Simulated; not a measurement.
Crystal: LaSe.

```xyz
2
Lattice="0.0000 3.0300 3.0300 3.0300 0.0000 3.0300 3.0300 3.0300 0.0000" Properties=species:S:1:pos:R:3 pbc="T T T"
La    0.0000    0.0000    0.0000
Se    3.0300    3.0300    3.0300
```

* Program: an electronic-structure code
* Task: relaxation of cell and atoms
* Functional: PBEsol
* Dispersion: D3(BJ)
* Potentials or basis: all-electron LAPW, scalar-relativistic
* Basis error allowed: 0.001 eV/atom
* k mesh: 8 × 8 × 8
* Occupations: fermi-dirac, width 0.05 eV
* Spin: no spin polarisation

At the start: volume 27.82 Å³/atom.

Task: Where does the relaxation end?

Result: Over 5 steps the energy falls by 20.5 meV/atom and the volume is 26.31 Å³/atom (-5.4 %); space group Fm-3m (No. 225, to 0.05 Å).

Step by step:
```tsv
step	energy change (eV)	largest force (eV/Å)	volume (Å³)
1	0.0000	0.0000	55.64
2	-0.0405	0.0000	52.95
3	-0.0410	0.0000	52.59
4	-0.0410	0.0000	52.63
5	-0.0410	0.0000	52.63
```

Final structure:
```cif
data_structure
_symmetry_space_group_name_H-M 'P 1'
_symmetry_Int_Tables_number 1
_cell_length_a 4.2064
_cell_length_b 4.2064
_cell_length_c 4.2064
_cell_angle_alpha 60.000
_cell_angle_beta 60.000
_cell_angle_gamma 60.000
_cell_volume 52.63
loop_
_atom_site_label
_atom_site_type_symbol
_atom_site_fract_x
_atom_site_fract_y
_atom_site_fract_z
_atom_site_occupancy
La1 La 0.00000 0.00000 0.00000 1
Se1 Se 0.50000 0.50000 0.50000 1
```

Timing: the PBEsol+D3(BJ) cell relaxation behind this (2 atoms in its input) took 18 s on 2 threads of Arm Neoverse V1, with a peak memory of 0.31 GiB. Command: `dft run input.yaml --threads 2 --pin off --max-ram 6144MiB --backend cpu --events-out ev --progress --plain --runs-dir out`. The host was shared, so the time is rough. The program was a development build.
